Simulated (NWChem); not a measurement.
# TaN (Fm-3m) in NWChem: further runs

The runs below take TaN through single point, with PBE.

Everything below comes from runs of NWChem 7.2.2. Logs are shortened: lines on timing, memory, paths and dates and some standing lists are left out, and cuts for length are marked.

### Step 1. Starting point

The structure is cubic, space group Fm-3m (No. 225). The conventional cell has a = 4.358 Å, b = 4.358 Å, c = 4.358 Å, α = 90.00°, β = 90.00°, γ = 90.00°. Around Ta (site symmetry m-3m) lie 6 N at 2.18 Å. Around N (site symmetry m-3m) lie 6 Ta at 2.18 Å.

### Step 2. Single point, PBE

Contents of tan.nw:

```
start tan
title "TaN scf"
memory heap 1500 mb stack 500 mb global 100 mb
geometry units angstrom nocenter noautosym noautoz print
  system crystal
    lattice_vectors
         0.0000000000    2.1790013100    2.1790013100
         2.1790013100    0.0000000000    2.1790013100
         2.1790013100    2.1790013100    0.0000000000
  end
  Ta -0.5000000000 -0.5000000000 -0.5000000000
  N   0.0000000000  0.0000000000  0.0000000000
end
nwpw
  simulation_cell
    ngrid 30 30 30
  end
  xc pbe96
  cutoff 50.0
  ewald_ncut 8
  ewald_rcut 3.0
  monkhorst-pack 2 2 2
  smear 0.0018375 fermi orbitals 8
  scf pulay alpha 0.3 iterations 5 outer_iterations 1
  loop 10 10
  tolerances 1e-08 1e-08
end
set includestress .true.
task band gradient
```

Potentials or basis: NWChem's default library (pspw_default).

Command:

```bash
nwchem tan.nw > tan.out
```

tan.out:

```text
Northwest Computational Chemistry Package (NWChem) 7.2.2
             --------------------------------------------------------

                                NWChem Input Module
                                -------------------

                                      TaN scf
                                      -------

                             Geometry "geometry" -> ""
                             -------------------------

 Output coordinates in angstroms (scale by  1.889725989 to convert to a.u.)

  No.       Tag          Charge          X              Y              Z
 ---- ---------------- ---------- -------------- -------------- --------------
    1 Ta                  73.0000     2.17900131     2.17900131     2.17900131
    2 N                    7.0000     0.00000000     0.00000000     0.00000000

      Lattice Parameters
      ------------------

      lattice vectors in angstroms (scale by  1.889725989 to convert to a.u.)

      a1=<   0.000   2.179   2.179 >
      a2=<   2.179   0.000   2.179 >
      a3=<   2.179   2.179   0.000 >
      a=       3.082 b=      3.082 c=       3.082
      alpha=  60.000 beta=  60.000 gamma=  60.000
      omega=    20.7

      reciprocal lattice vectors in a.u.

      b1=<  -0.763   0.763   0.763 >
      b2=<   0.763  -0.763   0.763 >
      b3=<   0.763   0.763  -0.763 >

      Atomic Mass
      -----------

      Ta               180.948000
      N                 14.003070

          **********************************************************
[... 12 lines left out ...]
          **********************************************************
          ================ input data ========================
 Generating 1d pseudopotential for Ta

 Generated formatted_filename: ./Ta.cpp
 Generating 1d pseudopotential for N

 Generated formatted_filename: ./N.cpp
 random planewave guess, initial psi:tan.movecs
-   spin, nalpha, nbeta: 1   13    0

 input psi filename:./tan.movecs

 options:
      boundary conditions  = periodic    (version3)
      electron spin        = restricted
      exchange-correlation = PBE96 (White and Bird) parameterization

 elements involved in the cluster:
      1: Ta  core charge: 5.0  lmax=2
             comment    : Troullier-Martins pseudopotential
             pseudpotential type            :   0
             highest angular component      :   2
             local potential used           :   0
             number of non-local projections:   8
             semicore corrections included  :  1.960 (radius)  3.797 (charge)
             cutoff =   2.483   3.229   2.333
      2: N   core charge: 5.0  lmax=2
             comment    : Hamann pseudopotential
             pseudpotential type            :   0
             highest angular component      :   2
             local potential used           :   2
             number of non-local projections:   4
             cutoff =   0.700   0.700   0.700

 total charge:   0.000

 atomic composition:
     Ta  :  1     N   :  1

 number of electrons: spin up=    5.00  spin down=    5.00 (Fourier space)
 number of orbitals:  spin up=      13  spin down=      13 (Fourier space)

 supercell:
      lattice:    a1=<   0.000   4.118   4.118 >
                  a2=<   4.118   0.000   4.118 >
                  a3=<   4.118   4.118   0.000 >
      reciprocal: b1=<  -0.763   0.763   0.763 >
                  b2=<   0.763  -0.763   0.763 >
                  b3=<   0.763   0.763  -0.763 >
      lattice:    a=       5.823 b=      5.823 c=       5.823
                  alpha=  60.000 beta=  60.000 gamma=  60.000
                  omega=       139.6

      Ewald summation: cut radius=    3.00  and  8
                       Madelung Wigner-Seitz=    1.79174723 (alpha=    2.88828212 rs= 3.21837606)

 brillouin zone:
      number of zone points:     4 (reduced from 4 zone points without symmetry)
      weight=   0.250  ks=<   0.250   0.250   0.250 >, k=<   0.191   0.191   0.191>
      weight=   0.250  ks=<  -0.250   0.250   0.250 >, k=<   0.572  -0.191  -0.191>
      weight=   0.250  ks=<   0.250  -0.250   0.250 >, k=<  -0.191   0.572  -0.191>
      weight=   0.250  ks=<   0.250   0.250  -0.250 >, k=<  -0.191  -0.191   0.572>

 computational grids:
      density     cutoff=100.000  fft=  30x  30x  30(     6615 waves     6615 per task)
      wavefnc   1 cutoff= 50.000  fft=  30x  30x  30(     2370 waves     2370 per task)
      wavefnc   2 cutoff= 50.000  fft=  30x  30x  30(     2358 waves     2358 per task)
      wavefnc   3 cutoff= 50.000  fft=  30x  30x  30(     2358 waves     2358 per task)
      [... further points ...]

[... 8 lines left out ...]
      scf algorithm        = Johnson-Pulay mixing (15 histories)
      scf mixing type      = density
      scf mixing parameter = 0.3000
      Kerker damping       = 0.0000

[... 8 lines left out ...]
    iter.           Energy         DeltaE       DeltaRho        DeltaV
    ---------------------------------------------------------------------
       1   -0.1198936958E+02   -0.64911E+01    0.36614E+00    0.10171E+01
       2   -0.1571938220E+02   -0.37300E+01    0.14243E+00    0.16094E+00
       3   -0.1639016921E+02   -0.67079E+00    0.25003E-01    0.46176E-01
       4   -0.1661789147E+02   -0.22772E+00    0.45365E-02    0.69396E-02
       5   -0.1661777719E+02    0.11428E-03    0.28611E-02    0.52503E-02
       6   -0.1664727590E+02   -0.29499E-01    0.85880E-05    0.47109E-03
[... 12 lines left out ...]
      19   -0.1664944534E+02    0.17189E-07    0.11730E-12    0.59073E-11
      20   -0.1664944534E+02   -0.13173E-09    0.15887E-11    0.12864E-10
    - Writing fractional density.
      Filename:./tan.rho
  *** tolerance ok.    iteration terminated.

          =============  summary of results  =================

 number of electrons: spin up=    5.00000  down=    5.00000 (real space)

 total     energy    :  -0.1664944534E+02 (   -0.83247E+01/ion)
 total orbital energy:   0.3092860616E+01
 hartree   energy    :   0.2184238288E+01
 exc-corr  energy    :  -0.6092241339E+01
 ion-ion   energy    :  -0.1722616306E+02 (   -0.86131E+01/ion)
 smearing  energy    :  -0.8017995735E-03

 K.S. kinetic energy :   0.1157944607E+02
 K.S. V_l  energy    :  -0.2865174685E+01
 K.S. V_nl energy    :  -0.4228767490E+01
 K.S. V_Hart energy  :   0.4368476576E+01
 K.S. V_xc energy    :  -0.5761156771E+01
 K.S. V_so energy    :   0.0000000000E+00
 Virial Coefficient  :  -0.7329040021E+00

 Fermi energy =     0.5926993E+00 (  16.128eV)

 Brillouin zone point:      1
    weight=  0.250000
    k     =<   0.250   0.250   0.250> . <b1,b2,b3>
          =<   0.191   0.191   0.191>

 orbital energies:
     0.1114778E+01 (  30.335eV) occ=0.000
     0.7776309E+00 (  21.161eV) occ=0.000
     0.7623409E+00 (  20.745eV) occ=0.000
     0.7623405E+00 (  20.745eV) occ=0.000
     0.5950049E+00 (  16.191eV) occ=0.222
     0.5950044E+00 (  16.191eV) occ=0.222
     0.5922844E+00 (  16.117eV) occ=0.556
     0.3752330E+00 (  10.211eV) occ=1.000
     0.3752315E+00 (  10.211eV) occ=1.000
     0.3213300E+00 (   8.744eV) occ=1.000
    -0.5147286E-01 (  -1.401eV) occ=1.000

 Brillouin zone point:      2
    weight=  0.250000
    k     =<  -0.250   0.250   0.250> . <b1,b2,b3>
          =<   0.572  -0.191  -0.191>

 orbital energies:
     0.9832901E+00 (  26.757eV) occ=0.000
     0.9272901E+00 (  25.233eV) occ=0.000
     0.8109796E+00 (  22.068eV) occ=0.000
     0.7960164E+00 (  21.661eV) occ=0.000
     0.7080333E+00 (  19.267eV) occ=0.000
     0.7048446E+00 (  19.180eV) occ=0.000
     0.5388021E+00 (  14.662eV) occ=1.000
     0.3737065E+00 (  10.169eV) occ=1.000
     0.3409399E+00 (   9.278eV) occ=1.000
     0.2884869E+00 (   7.850eV) occ=1.000
    -0.1797887E-01 (  -0.489eV) occ=1.000

 Brillouin zone point:      3
    weight=  0.250000
    k     =<   0.250  -0.250   0.250> . <b1,b2,b3>
          =<  -0.191   0.572  -0.191>

 orbital energies:
     0.9832901E+00 (  26.757eV) occ=0.000
     0.9272901E+00 (  25.233eV) occ=0.000
     0.8109796E+00 (  22.068eV) occ=0.000
     0.7960164E+00 (  21.661eV) occ=0.000
     0.7080332E+00 (  19.267eV) occ=0.000
     0.7048447E+00 (  19.180eV) occ=0.000
     0.5388020E+00 (  14.662eV) occ=1.000
     0.3737064E+00 (  10.169eV) occ=1.000
     0.3409399E+00 (   9.278eV) occ=1.000
     0.2884872E+00 (   7.850eV) occ=1.000
    -0.1797889E-01 (  -0.489eV) occ=1.000

 Brillouin zone point:      4
    weight=  0.250000
    k     =<   0.250   0.250  -0.250> . <b1,b2,b3>
          =<  -0.191  -0.191   0.572>

 orbital energies:
     0.9832897E+00 (  26.757eV) occ=0.000
     0.9272903E+00 (  25.233eV) occ=0.000
     0.8109796E+00 (  22.068eV) occ=0.000
     0.7960165E+00 (  21.661eV) occ=0.000
     0.7080337E+00 (  19.267eV) occ=0.000
     0.7048444E+00 (  19.180eV) occ=0.000
     0.5388023E+00 (  14.662eV) occ=1.000
     0.3737072E+00 (  10.169eV) occ=1.000
     0.3409399E+00 (   9.278eV) occ=1.000
     0.2884856E+00 (   7.850eV) occ=1.000
    -0.1797883E-01 (  -0.489eV) occ=1.000

 Total BAND energy   :  -0.1664944534E+02

========================
= Gradient calculation =
========================

Translation force removed: (   -0.00000    0.00000   -0.00000)

          =============  Ion Gradients =================
 Ion Forces:
        1 Ta   (    0.00000   -0.00000   -0.00000 )
        2 N    (   -0.00000    0.00000    0.00000 )
        C.O.M. (    0.00000    0.00000    0.00000 )
          ===============================================
          |F|       =   0.201060E-05
          |F|/nion  =   0.100530E-05
          max|Fatom|=   0.200460E-05 (   0.000eV/Angstrom)

 Generated formatted_stress_filename: ./Ta.cpp2

 Generated formatted_stress_filename: ./N.cpp2

======================
= Stress calculation =
======================

          ============= total gradient ==============
      S =  (   -0.05463    0.02491    0.02491 )
           (    0.02491   -0.05463    0.02491 )
           (    0.02491    0.02491   -0.05463 )
          ===================================================
          |S|      = 0.11259E+00

       dE/da     =     0.03523
       dE/db     =     0.03522
       dE/dc     =     0.03523
       dE/dalpha =     0.19481
       dE/dbeta  =     0.19480
       dE/dgamma =     0.19482

 output psi filename:./tan.movecs
```

It took 26 s on 1 thread of Arm Neoverse V1, shared host; peak memory 0.12 GiB.

These settings aren't checked as converged: the numbers below hold their error.

What came out:

```
Free energy : -453.0763 eV
Pressure    : -43.2 GPa
```

Caveat: the k mesh is coarse (spacing up to 1.25 Å⁻¹), so the values aren't converged; potentials of this library can shift pressures by several GPa and gaps by up to half an eV, enough to turn an indirect gap into a direct one; the pressure on the cell as given is tens of GPa; without spin the log's total energy holds half of the entropy term, while the free energy listed holds all of it; the shifted mesh breaks the cell's symmetry.

### Step 3. Single point, PBE

tan.nw: that of step 2 with these lines changed.

```diff
@@ -21,2 +21,6 @@
   ewald_rcut 3.0
+  pseudopotentials
+    N library TM
+    Ta library TM
+  end
   monkhorst-pack 2 2 2
```

Potentials or basis: NWChem's TM library (Troullier-Martins).

Command:

```bash
nwchem tan.nw > tan.out
```

tan.out:

```text
Northwest Computational Chemistry Package (NWChem) 7.2.2
             --------------------------------------------------------

                                NWChem Input Module
                                -------------------

                                      TaN scf
                                      -------

                             Geometry "geometry" -> ""
                             -------------------------

 Output coordinates in angstroms (scale by  1.889725989 to convert to a.u.)

  No.       Tag          Charge          X              Y              Z
 ---- ---------------- ---------- -------------- -------------- --------------
    1 Ta                  73.0000     2.17900131     2.17900131     2.17900131
    2 N                    7.0000     0.00000000     0.00000000     0.00000000

      Lattice Parameters
      ------------------

      lattice vectors in angstroms (scale by  1.889725989 to convert to a.u.)

      a1=<   0.000   2.179   2.179 >
      a2=<   2.179   0.000   2.179 >
      a3=<   2.179   2.179   0.000 >
      a=       3.082 b=      3.082 c=       3.082
      alpha=  60.000 beta=  60.000 gamma=  60.000
      omega=    20.7
[... 233 lines left out ...]
     0.3747260E+00 (  10.197eV) occ=1.000
     0.3421027E+00 (   9.309eV) occ=1.000
     0.2896422E+00 (   7.882eV) occ=1.000
    -0.1614056E-01 (  -0.439eV) occ=1.000

 Total BAND energy   :  -0.1714701441E+02

========================
= Gradient calculation =
========================

Translation force removed: (   -0.00000    0.00000   -0.00000)

          =============  Ion Gradients =================
 Ion Forces:
        1 Ta   (    0.00000   -0.00000   -0.00000 )
        2 N    (   -0.00000    0.00000    0.00000 )
        C.O.M. (   -0.00000    0.00000   -0.00000 )
          ===============================================
          |F|       =   0.488137E-05
          |F|/nion  =   0.244069E-05
          max|Fatom|=   0.486682E-05 (   0.000eV/Angstrom)

 Generated formatted_stress_filename: ./Ta.cpp2

 Generated formatted_stress_filename: ./N.cpp2

======================
= Stress calculation =
======================

          ============= total gradient ==============
      S =  (   -0.05417    0.02433    0.02433 )
           (    0.02433   -0.05416    0.02433 )
           (    0.02433    0.02433   -0.05416 )
          ===================================================
          |S|      = 0.11114E+00

       dE/da     =     0.03440
       dE/db     =     0.03441
       dE/dc     =     0.03440
       dE/dalpha =     0.19313
       dE/dbeta  =     0.19315
       dE/dgamma =     0.19317

 output psi filename:./tan.movecs
```

Run time: 27 s. Hardware: 1 thread of Arm Neoverse V1, shared host; peak memory 0.12 GiB.

The run converged, but some of its settings lie outside the range that counts as converged, so its numbers aren't taken as properties of the crystal.

Results:

- Free energy: -466.6162 eV

Caveat: the k mesh is coarse (spacing up to 1.25 Å⁻¹), so the values aren't converged; the pressure on the cell as given is tens of GPa; without spin the log's total energy holds half of the entropy term, while the free energy listed holds all of it; the sharp model cores of these files make energy and pressure jump with the FFT grid, by tens of meV per atom and several GPa; the shifted mesh breaks the cell's symmetry.

### Step 4. Single point, PBE

tan.nw: that of step 3 with these lines changed.

```diff
@@ -15,12 +15,8 @@
   simulation_cell
-    ngrid 30 30 30
+    ngrid 32 32 32
   end
   xc pbe96
-  cutoff 50.0
+  cutoff 65.0
   ewald_ncut 8
   ewald_rcut 3.0
-  pseudopotentials
-    N library TM
-    Ta library TM
-  end
   monkhorst-pack 2 2 2
```

Potentials or basis: NWChem's default library (pspw_default).

Command:

```bash
nwchem tan.nw > tan.out
```

Run time: 34 s. Hardware: 1 thread of Arm Neoverse V1, shared host; peak memory 0.13 GiB.

The run converged, but some of its settings lie outside the range that counts as converged, so its numbers aren't taken as properties of the crystal.

Results:

```
Free energy : -453.1438 eV
Pressure    : -41.3 GPa
```

Caveat: the k mesh is coarse (spacing up to 1.25 Å⁻¹), so the values aren't converged; potentials of this library can shift pressures by several GPa and gaps by up to half an eV, enough to turn an indirect gap into a direct one; the pressure on the cell as given is tens of GPa; without spin the log's total energy holds half of the entropy term, while the free energy listed holds all of it; the shifted mesh breaks the cell's symmetry.

### Step 5. Single point, PBE

tan.nw: that of step 4 with these lines changed.

```diff
@@ -15,6 +15,6 @@
   simulation_cell
-    ngrid 32 32 32
+    ngrid 36 36 36
   end
   xc pbe96
-  cutoff 65.0
+  cutoff 84.0
   ewald_ncut 8
```

Command:

```bash
nwchem tan.nw > tan.out
```

Run time: 54 s. Hardware: 1 thread of Arm Neoverse V1, shared host; peak memory 0.16 GiB.

These settings aren't checked as converged: the numbers below hold their error.

What came out:

* Free energy: -453.1482 eV
* Pressure: -41.0 GPa

Caveat: the k mesh is coarse (spacing up to 1.25 Å⁻¹), so the values aren't converged; potentials of this library can shift pressures by several GPa and gaps by up to half an eV, enough to turn an indirect gap into a direct one; the pressure on the cell as given is tens of GPa; without spin the log's total energy holds half of the entropy term, while the free energy listed holds all of it; the shifted mesh breaks the cell's symmetry.

### Step 6. Single point, PBE

tan.nw: that of step 5 with these lines changed.

```diff
@@ -15,9 +15,9 @@
   simulation_cell
-    ngrid 36 36 36
+    ngrid 32 32 32
   end
   xc pbe96
-  cutoff 84.0
+  cutoff 65.0
   ewald_ncut 8
   ewald_rcut 3.0
-  monkhorst-pack 2 2 2
+  monkhorst-pack 3 3 3
   smear 0.0018375 fermi orbitals 8
@@ -26,2 +26,6 @@
   tolerances 1e-08 1e-08
+  band_dplot
+    density total rho.cube
+    elf restricted elf.cube
+  end
 end
@@ -29 +33,2 @@
 task band gradient
+task band band_dplot
```

Potentials or basis: NWChem's default library (pspw_default).

Command:

```bash
nwchem tan.nw > tan.out
```

It took 1.7 min on 1 thread of Arm Neoverse V1, shared host; peak memory 0.24 GiB.

The run converged, but runs of this kind are known to go wrong with this program or these potentials, so none of its numbers is taken as a property of the crystal.

Caveat: the k mesh is coarse (spacing up to 0.83 Å⁻¹), so the values aren't converged; potentials of this library can shift pressures by several GPa and gaps by up to half an eV, enough to turn an indirect gap into a direct one; pressure or fitted volume lies far from what this level gives elsewhere, a sign that the library's potentials don't suit this solid or that the mesh is far too thin; the pressure on the cell as given is tens of GPa; without spin the log's total energy holds half of the entropy term, while the free energy listed holds all of it.
